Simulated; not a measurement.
**NbPO5, a database entry at a rescaled volume**

```xyz
14
Lattice="6.3764 0.0000 0.0000 0.0000 6.3764 0.0000 0.0000 0.0000 4.0932" Properties=species:S:1:pos:R:3 pbc="T T T"
Nb    1.5941    1.5941    3.2001
Nb    4.7823    4.7823    0.8931
O     1.5941    1.5941    0.8424
O     4.7823    4.7823    3.2509
P     1.5941    4.7823    2.0466
P     4.7823    1.5941    2.0466
O     4.9060    2.8331    1.1731
O     0.3552    4.9060    1.1731
O     4.6586    0.3552    1.1731
O     2.8331    4.6586    1.1731
O     1.4704    3.5434    2.9201
O     6.0213    1.4704    2.9201
O     1.7178    6.0213    2.9201
O     3.5434    1.7178    2.9201
```

Level: LDA, no spin polarisation; 420 eV; 4×4×6 Γ-centred mesh; fermi-dirac occupations (width 0.1 eV); the program, fixed geometry.

Task: Which atom feels the largest force, and which way?

Result: The largest is on O3 (and as large on other atoms): 0.90 eV/Å, components (0.00, 0.00, 0.90). It makes 180° with the line to a nearest neighbour, Nb1 at 1.74 Å, pointing away from it.

Task: Is the cell too large or too small?

Result: The pressure is 0.5 GPa (compression positive), so with the atoms held at these fractions the cell is close to zero pressure; the forces are large, so a full relaxation may end otherwise. The principal stresses 0.1, 0.1, 1.3 GPa differ, so its shape would change too.

Task: Metal or insulator? Give the gap.

Result: The gap is 3.43 eV, indirect (the least direct gap found is 3.69 eV).

Task: What is the formation energy?

Result: -2.81 eV an atom against the elements' usual phases (free molecules for gases, crystals otherwise, with no correction for O₂ or N₂), so it is bound against them; other compounds may still compete. Relaxing would lower it.

Task: Which orbitals make up the band edges?

Result: Within 0.7 eV of the edges, the states project mainly on O p (98 %) below the gap and on Nb d (70 %) and O p (21 %) above it.

Task: Which element gives electrons and which takes them?

Result: Bader charges in e: Nb +2.79, P +3.80, O -1.40 to -0.99. In the mean P gives up most and O takes most.

Origin: a database entry at a rescaled volume.

Cost: the run behind this (14 atoms in its input) took 2.6 min (wall time) on one thread (processor not recorded). The program was a development build.
